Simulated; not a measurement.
All numbers below come from an electronic-structure code, DFT PBEsol, scalar-relativistic, plane waves, PAW.

Structure of TaRu:

```
Ta Ru
1.0
     3.13981    0.00000    0.00000
     0.00000    3.13981    0.00000
     0.00000    0.00000    3.13981
Ta Ru
1 1
Direct
  0.50000 0.50000 0.50000
  0.00000 0.00000 0.00000
```

Cutoff 420 eV; k points 14×14×14 on the computed 2-atom cell (Γ-centred); Gaussian smearing, width 0.10 eV; no spin polarisation.

Levels along Γ–X–M–Γ–R–X | R–M, in eV from the Fermi level, sorted by energy at each point. Points in fractions of the primitive reciprocal vectors: Γ (0.000 0.000 0.000), X (0.000 0.500 0.000), M (0.500 0.500 0.000), R (0.500 0.500 0.500).
```
point k (1/Å, with 2π) band 12  band 13  band 14  band 15  band 16  band 17  band 18
    Γ             0.000    -2.49    -2.49    -2.49     1.01     1.01     4.23     4.23
    -             0.143    -2.50    -2.50    -2.45     0.87     1.06     3.81     3.81
    -             0.286    -2.53    -2.53    -2.34     0.47     1.20     2.93     2.93
    -             0.429    -2.55    -2.55    -2.16    -0.12     1.37     2.00     2.00
    -             0.572    -2.56    -2.56    -1.94    -0.82     1.18     1.18     1.45
    -             0.715    -2.53    -2.53    -1.71    -1.56     0.52     0.52     1.30
    -             0.858    -2.49    -2.49    -2.22    -1.53     0.08     0.08     1.00
    X             1.001    -2.54    -2.47    -2.47    -1.46    -0.07    -0.07     0.86
    -             1.143    -2.91    -2.60    -1.88    -1.86    -0.11     0.40     1.01
    -             1.286    -2.92    -2.92    -2.51    -1.15    -0.14     1.25     1.32
    -             1.429    -3.32    -3.11    -2.46    -0.38    -0.14     1.62     2.18
    -             1.572    -3.61    -2.67    -1.66    -0.11     0.38     1.73     3.06
    -             1.715    -3.98    -1.81    -0.70    -0.06     1.04     1.54     3.82
    -             1.858    -4.20    -0.92    -0.01     0.18     1.06     1.51     4.35
    M             2.001    -4.28    -0.38     0.09     0.58     0.58     1.67     4.25
    -             2.203    -4.07    -1.22    -0.55     0.49     1.02     1.39     4.04
    -             2.405    -3.47    -2.48    -1.74     0.06     0.90     1.25     2.90
    -             2.608    -3.64    -2.61    -2.61    -0.23     0.55     1.21     1.72
    -             2.810    -3.25    -2.78    -1.91     0.25     0.53     1.11     1.16
    -             3.012    -2.87    -2.62    -1.98     0.52     1.05     1.81     1.91
    -             3.214    -2.59    -2.52    -2.34     0.84     1.02     3.35     3.41
    Γ             3.416    -2.49    -2.49    -2.49     1.01     1.01     4.23     4.23
    -             3.664    -2.61    -2.61    -2.23     0.90     0.90     2.67     3.81
    -             3.911    -2.98    -2.98    -1.93     0.80     0.80     0.82     2.95
    -             4.159    -3.48    -3.48    -3.12     0.94     0.94     1.57     2.16
    -             4.407    -3.90    -3.69    -3.69     0.87     0.87     2.11     2.11
    -             4.654    -3.62    -3.18    -3.18     0.32     0.32     3.00     3.00
    -             4.902    -3.06    -3.06    -3.02    -0.13    -0.13     3.99     3.99
    R             5.149    -3.10    -3.10    -3.10    -0.30    -0.30     4.44     4.44
    -             5.351    -3.24    -3.05    -2.79    -0.25    -0.14     4.01     4.28
    -             5.553    -3.54    -3.04    -2.44    -0.11     0.17     3.00     3.92
    -             5.756    -3.82    -3.11    -2.33     0.07     0.41     1.79     3.64
    -             5.958    -3.84    -3.10    -2.41     0.24     0.42     0.56     3.48
    -             6.160    -3.59    -2.79    -2.50    -0.61     0.24     0.38     2.85
    -             6.362    -3.15    -2.50    -2.10    -1.65     0.02     0.35     1.36
    X             6.564    -2.54    -2.47    -2.47    -1.46    -0.07    -0.07     0.86
    R             6.564    -3.10    -3.10    -3.10    -0.30    -0.30     4.44     4.44
    -             6.707    -3.36    -2.89    -2.89    -0.30    -0.20     4.15     4.43
    -             6.850    -3.95    -2.41    -2.41    -0.31    -0.02     3.52     4.41
    -             6.993    -4.24    -1.79    -1.79    -0.33     0.09     2.87     4.37
    -             7.136    -4.28    -1.07    -1.07    -0.35     0.13     2.34     4.32
    -             7.279    -4.29    -0.37    -0.34    -0.34     0.12     1.96     4.28
    -             7.422    -4.28    -0.38     0.10     0.30     0.30     1.74     4.26
    M             7.565    -4.28    -0.38     0.09     0.58     0.58     1.67     4.25
```

Spin-orbit coupling is left out, which matters for the bands of heavy elements.

Cost: 1 run of about 0.31 core-minutes, on Intel Xeon 6975P-C (Granite Rapids) (shared hosts).